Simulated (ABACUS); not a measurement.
Ta:

```
Ta
1.0
     1.65128    1.65128    1.65128
    -1.65128    1.65128    1.65128
    -1.65128   -1.65128    1.65128
Ta
1
Direct
  0.00000 0.00000 0.00000
```

| Quantity | Value |
| --- | --- |
| Program | ABACUS 3.10.1 |
| Task | relaxation of cell and atoms |
| Functional | HLE16 |
| Potentials or basis | SPMS ONCV 1.0 PBE |
| Cutoff | 816 eV |
| Density cutoff | 3265 eV |
| Basis | plane waves |
| k mesh | 9 × 9 × 9 |
| Occupations | fermi-dirac, width 0.05 eV |
| Spin | no spin polarisation |

At the start: pressure -39.1 GPa; volume 18.01 Å³/atom.

Question: Where does the relaxation end?

Answer: Over 8 steps the energy falls by 507.7 meV/atom and the volume is 14.56 Å³/atom (-19.2 %); space group Im-3m (No. 229, to 0.05 Å).

Step by step:
```tsv
step	energy change (eV)	largest force (eV/Å)	pressure (GPa)	volume (Å³)
1	0.0000	0.0000	-39.13	18.01
2	4.5656	0.0000	416.11	8.55
3	-0.4842	0.0000	-11.19	15.21
4	-0.5028	0.0000	-5.24	14.85
5	-0.5056	0.0000	-3.48	14.75
6	-0.5077	0.0000	-0.18	14.57
7	-0.5076	0.0000	0.52	14.53
8	-0.5077	0.0000	0.00	14.56
```

Final structure:
```xyz
1
Lattice="1.5382 1.5382 1.5382 -1.5382 1.5382 1.5382 -1.5382 -1.5382 1.5382" Properties=species:S:1:pos:R:3 pbc="T T T"
Ta    0.0000    0.0000    0.0000
```

Caveat: the volume moved by over 15 %; the potentials were made for a functional far from this one; the potentials were made for another functional, which shifts forces and pressure; the volume moved by -19 % from the deposited cell, more than functionals usually miss.

Time and hardware: the HLE16 cell relaxation behind this took 5.5 s (wall time) on 4 MPI ranks of AMD EPYC 9R45 (Zen 5). Command: `OMP_NUM_THREADS=1 mpirun -np 4 abacus > log`. The host was shared with other jobs, which can slow a run.
